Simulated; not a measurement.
Does AlB3N4 in Pm form from AlN and BN?

Plane-wave DFT with scalar-relativistic PAW potentials, cutoff 500 eV, Γ-centred meshes chosen by cell and gap, Gaussian smearing with energies taken to zero width. Every cell was relaxed (cell and atoms) in a run of its own, within the symmetry of its start. Functional: r2SCAN.

The ternary relaxed to Pm, 8 atoms in the computed cell, a = 4.404 Å, b = 2.685 Å, c = 4.729 Å, β = 90.3°; sites (symmetry × multiplicity) Al m × 1, B m × 1 + m × 1 + m × 1, N m × 1 + m × 1 + m × 1 + m × 1.

Total energies hold large constants for each element; a whole number of eV per atom of each element is taken off below, which cancels in a balanced reaction.

```tsv
compound	lowest structure computed	structures tried	V (Å³/atom)	gap on mesh (eV)	E (eV per formula unit, common shift removed)
AlB3N4	Pm	1	6.99	5.23	-7.2270
AlN	P6_3mc	6	10.40	4.88	-3.4852
BN	P-6m2	5	9.28	4.95	-2.1250
```

Balance the reaction and work out its energy at 0 K.

The balance is AlN + 3 BN → AlB3N4. ΔE = 2.633 eV per formula unit, 329 meV/atom, and the volume changes by -26.9 %. This form of the ternary lies above these binaries, so at 0 K it is at best metastable, by at least this much, an amount that few known phases reach. The ternary is denser, so pressure favours it: ΔE/ΔV with rigid cells gives about 20 GPa, a scale only, since the binaries may first turn into denser forms of their own. Against the elements it is bound by 1.11 eV/atom, 3 times the size of this reaction energy: the binaries together are bound more strongly still, and stability is decided by the small difference. A lower form of a binary that wasn't tried would raise the value, and a lower form of the ternary would lower it. This functional puts BN lowest in P-6m2, which isn't its usual phase at room temperature.

Each cell of BN holds layers, and where no dispersion correction was added their binding is poorly described.

Time and hardware: 6 timed runs behind this needed 1.6 s to 1.8 min of wall time each (median 15 s), on 1 to 8 threads of various AMD EPYC and Intel Xeon processors (where recorded). Launch command of the longest: `dft run input.yaml --threads 2 --pin off --max-ram 5120MiB --backend cpu --events-out ev --progress --plain --runs-dir out`. Some hosts were shared, so the times are rough. The program was a development build.
